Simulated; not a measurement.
LiHg:

```
Hg Li
1.0
     3.28700    0.00000    0.00000
     0.00000    3.28700    0.00000
     0.00000    0.00000    3.28700
Hg Li
1 1
Direct
  0.50000 0.50000 0.50000
  0.00000 0.00000 0.00000
```

* Program: an electronic-structure code
* Task: single point
* Functional: PBE
* Potentials or basis: built-in PAW
* Cutoff: 420 eV (not typed: the program's choice for these potentials)
* k mesh: 8 × 8 × 8
* Occupations: fermi-dirac, width 0.05 eV
* Spin: no spin polarisation

On this cell: pressure 2.0 GPa; largest force zero by symmetry; band gap on the k mesh none (metal or under the smearing width).

The same run follows on a disturbed copy (atoms moved at random, drawn with an rms of 0.05 Å):

```xyz
2
Lattice="3.2870 0.0000 0.0000 0.0000 3.2870 0.0000 0.0000 0.0000 3.2870" Properties=species:S:1:pos:R:3 pbc="T T T"
Hg    1.6762    1.6696    1.6917
Li   -0.0511   -0.0048   -0.0515
```

Problem. What does the disturbed cell give?

Solution. The energy (extrapolated to zero smearing) moves by +7.9 meV/atom; pressure 2.3 GPa; largest force 0.239 eV/Å; band gap on the k mesh none (metal or under the smearing width).

Forces in eV/Å, atoms in the order of the input:
```
Hg  -0.150 -0.056 -0.177
Li   0.150  0.056  0.177
```

Stress tensor (GPa, compression positive):
```
2.25 0.07 0.23
0.07 2.33 0.09
0.23 0.09 2.22
```

Timing: of two timed runs behind this (PBE single point; inputs of 2 atoms), the shorter took 1.4 s of wall time and the longer 8.7 s, on one thread of Intel Xeon at 2.3 GHz. Launch command: `dft run input.yaml --threads 1 --pin off --max-ram 3584MiB --backend cpu --events-out ev --progress --plain --runs-dir out`. The hosts were shared with other jobs. The program was a development build.
